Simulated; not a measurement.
**BiHSe₂O₆: Quadrupolar parameters**

The cell is a refined structure from the COD, its atoms then relaxed with PBE in this cell.

```xyz
20
Lattice="2.7704 -3.3373 0.0000 2.7704 3.3373 0.0000 -0.0008 0.0000 15.4756" Properties=species:S:1:pos:R:3 pbc="T T T"
Bi    4.2186    1.2631    6.3802
Bi    4.2182   -1.2631   14.1180
H     4.7083    0.7294    9.3594
H     4.7087   -0.7294    1.6216
Se    1.5117    1.8196    9.0606
Se    1.5121   -1.8196    1.3228
Se    1.5199    0.6724    4.4460
Se    1.5195   -0.6724   12.1838
O     2.4982    2.2850    7.7574
O     2.4986   -2.2850    0.0196
O     2.6806   -1.4141    8.4392
O     2.6810    1.4141    0.7014
O     4.3123    0.0241    9.9674
O     4.3127   -0.0241    2.2296
O     2.8580    1.7393    4.5868
O     2.8576   -1.7393   12.3246
O     1.5844    0.0959    6.1285
O     1.5840   -0.0959   13.8663
O     2.9720   -1.6048    4.6937
O     2.9716    1.6048   12.4315
```

Atom numbers follow the list; atoms alike are taken as one site, whose name carries the number of the first.

The numbers come from a DFT calculation (PBE, plane waves and PAW, scalar-relativistic, 420 eV cutoff, Γ-centred 5×5×2 k-points, Fermi–Dirac smearing 0.02 eV).

Conventions: |V_zz| ≥ |V_yy| ≥ |V_xx|, η = (V_xx − V_yy)/V_zz, C_Q = eQV_zz/h.

Bi-209: I = 9/2, Q = -516.0 mb; ²H: I = 1, Q = 2.858 mb; O-17: I = 5/2, Q = -25.58 mb. Q values from Pyykkö, Mol. Phys. 116, 1328 (2018).

```json
{"site": "Bi", "atoms (order as listed)": "1, 2", "first shell": "5 O at 2.19–2.49 Å", "V_zz (10²¹ V/m²)": "-39.3", "η": "0.07", "C_Q (MHz)": "490"}
{"site": "H", "atoms (order as listed)": "3, 4", "first shell": "1 O at 1.01 Å; also 1 O at 1.68 Å", "V_zz (10²¹ V/m²)": "2.60", "η": "0.12", "C_Q (MHz)": "0.180"}
{"site": "Se5", "atoms (order as listed)": "5, 6", "first shell": "3 O at 1.70–1.79 Å", "V_zz (10²¹ V/m²)": "-34.3", "η": "0.26", "C_Q (MHz)": "–"}
{"site": "Se7", "atoms (order as listed)": "7, 8", "first shell": "3 O at 1.71–1.78 Å", "V_zz (10²¹ V/m²)": "-33.1", "η": "0.23", "C_Q (MHz)": "–"}
{"site": "O9", "atoms (order as listed)": "9, 10", "first shell": "1 Se at 1.70 Å; also 2 Bi at 2.43–2.89 Å", "V_zz (10²¹ V/m²)": "14.42", "η": "0.27", "C_Q (MHz)": "-8.92"}
{"site": "O11", "atoms (order as listed)": "11, 12", "first shell": "1 Se at 1.72 Å; also 1 H at 1.68 Å, 1 Bi at 2.49 Å", "V_zz (10²¹ V/m²)": "13.41", "η": "0.24", "C_Q (MHz)": "-8.29"}
{"site": "O13", "atoms (order as listed)": "13, 14", "first shell": "1 H at 1.01 Å, 1 Se at 1.79 Å, angle 108°", "V_zz (10²¹ V/m²)": "13.04", "η": "0.94", "C_Q (MHz)": "-8.06"}
{"site": "O15", "atoms (order as listed)": "15, 16", "first shell": "1 Se at 1.72 Å; also 1 Bi at 2.30 Å", "V_zz (10²¹ V/m²)": "12.65", "η": "0.56", "C_Q (MHz)": "-7.82"}
{"site": "O17", "atoms (order as listed)": "17, 18", "first shell": "1 Se at 1.78 Å, 1 Bi at 2.19 Å, angle 115°; also 2 Bi at 2.89–3.14 Å", "V_zz (10²¹ V/m²)": "12.85", "η": "0.50", "C_Q (MHz)": "-7.95"}
{"site": "O19", "atoms (order as listed)": "19, 20", "first shell": "1 Se at 1.71 Å; also 1 Bi at 2.32 Å", "V_zz (10²¹ V/m²)": "12.76", "η": "0.56", "C_Q (MHz)": "-7.90"}
```

At O9, O11, O15 and O19 V_zz points along its bond to Se (within 10°) in each case. At Se5 and Se7 V_zz stands upright on the plane through its three neighbours (within 9°) in each case. At H V_zz points along its bond to O (within 1°).

Se has no stable isotope with a ground-state quadrupole moment in the table, so no C_Q is given.

Spin–orbit coupling is left out, which by the program's warning shifts gradients at and beside heavy atoms such as Bi by some per cent, and by up to a factor of two. The database positions were far from equilibrium, so the relaxed structure may not be the compound's real one. Where η is near 1 the sign of V_zz means little.

Cost: the run behind this (20 atoms in its input) took 15 min (wall time) on one thread of Arm Neoverse V1. Launch command: `dft run input.yaml --threads 1 --pin off --max-ram 3072MiB --backend cpu --events-out ev --progress --plain --runs-dir out`. The host was shared with other jobs. The program was a development build.
